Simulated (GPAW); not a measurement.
A run of GPAW 26.7.0 is set up as follows.

The input run.py:

```python
import numpy as np
from ase import Atoms
from ase.dft.bandgap import bandgap
from ase.io import write
from ase.units import Bohr, GPa
from gpaw import GPAW, PW
from gpaw.elf import elf_from_dft_calculation

atoms = Atoms(['I', 'Ag'],
              cell=[[0.0, 3.2365, 3.2365],
                    [3.2365, 0.0, 3.2365],
                    [3.2365, 3.2365, 0.0]],
              scaled_positions=[[0.75, 0.75, 0.75],
                                [0.0, 0.0, 0.0]],
              pbc=True)

calc = GPAW(mode=PW(600),
            xc='PBE',
            kpts={'size': (7, 7, 7), 'gamma': True},
            occupations={'name': 'fermi-dirac', 'width': 0.05},
            setups={'Ag': ':d,6.0'},
            nbands=23,
            convergence={'density': 1e-05, 'energy': 1e-05},
            maxiter=150,
            txt='gpaw.txt')
atoms.calc = calc
energy = atoms.get_potential_energy()
forces = atoms.get_forces()
stress = atoms.get_stress()
calc.write('gs.gpw')
write('result.traj', atoms)
print(f'Energy: {energy:.6f} eV')
print('Forces (eV/A):')
print(forces.round(4))
print('Stress (GPa):', (stress / GPa).round(3))
print('Fermi level:', round(calc.get_fermi_level(), 4), 'eV')
print(f'Gap: {bandgap(calc)[0]:.4f} eV, direct: {bandgap(calc, direct=True)[0]:.4f} eV')

# fields on the real-space grid
write('density.cube', atoms, data=calc.get_pseudo_density() * Bohr**3)
write('potential.cube', atoms, data=calc.get_electrostatic_potential())
write('elf.cube', atoms, data=elf_from_dft_calculation(calc).data)

dense = calc.fixed_density(kpts={'size': (10, 10, 10), 'gamma': True}, update_fermi_level=True,
                           nbands=37, convergence={'bands': 'CBM+6.0', 'eigenstates': 1e-6}, txt='dos.txt')
ef = dense.get_fermi_level()
dos = dense.dos(shift_fermi_level=False)
energies = np.linspace(ef - 14, ef + 6, 401)
spins = [None]
columns = [energies] + [dos.raw_dos(energies, spin=s, width=0.2) for s in spins]
for symbol, l in [('Ag', 0), ('Ag', 1), ('Ag', 2), ('I', 0), ('I', 1), ('I', 2)]:
    for s in spins:
        columns.append(sum(dos.raw_pdos(energies, a=a.index, l=l, spin=s, width=0.2)
                           for a in atoms if a.symbol == symbol))
np.savetxt('dos.dat', np.array(columns).T, fmt='%.4f')
print('Fermi level on the dense mesh:', round(ef, 4), 'eV')
```

Potentials or basis: GPAW PAW data sets (gpaw-data 1.2.1), pw.

The run is started by

```sh
$ OMP_NUM_THREADS=1 python run.py
```

(1) Predict the pressure.

(2) Estimate the band gap on the k mesh.

Answers

(1) 3.8 GPa.

(2) 2.08 eV, direct.

Caveat: spin-orbit coupling is left out, which moves the levels of the heavy elements.

The GPAW run behind this (2 atoms in its input) took 62 s on one thread of Arm Neoverse V1. The host was shared with other jobs, which can slow a run.
